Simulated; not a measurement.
Point defect: Cu on a W site in WS₂

These are results of an electronic-structure code, DFT PBE+D3(BJ), scalar-relativistic, plane waves, PAW, not measurements. Settings: 420 eV cutoff, 2×2×2 k-mesh, Gaussian smearing of 0.01 eV, collinear spin.

Host crystal, relaxed:

```
CELL_PARAMETERS angstrom
3.15972 0.00000 0.00000
-1.57986 2.73639 0.00000
0.00000 0.00000 16.93947
ATOMIC_POSITIONS crystal
W 0.33333 0.66667 0.00000
S 0.66667 0.33333 0.90696
S 0.66667 0.33333 0.09304
```

Supercell of 48 atoms, rows in host cell vectors: 0 -4 0; 4 4 0; 0 0 1. Atoms relax at the host's cell, keeping the symmetry that the supercell leaves at the site. The cell is small, so energies carry finite-size errors of tenths of an eV. The host's Kohn–Sham gap is 1.92 eV. Atoms are taken from and returned to the elements' standard states.

Spin-orbit coupling is left out, which matters for the bands and energies of heavy elements. Starting moments were lost in some runs.

Defect: Cu on a W site set at (0.333, 0.667, 0.000) of the host cell. Before relaxation its nearest neighbours are 6 S at 2.41 Å.

| charge | E_f at the valence band top (eV) | moment (μB) | largest move (Å) | atoms near the site |
| --- | --- | --- | --- | --- |
| 0 | 5.95 | 1.00 | 0.10 | 6 S at 2.50 Å |

Wall time of the runs with 48 atoms in the input, where recorded: PBE+D3(BJ) single point, 54 s on 4 threads of Arm Neoverse V1; PBE+D3(BJ) relaxation (2 runs), 4 to 4.6 min each on 4 threads of Intel Xeon 6975P-C (Granite Rapids). This isn't a like-for-like benchmark. The machines were shared, so the times are rough. The program was a development build.
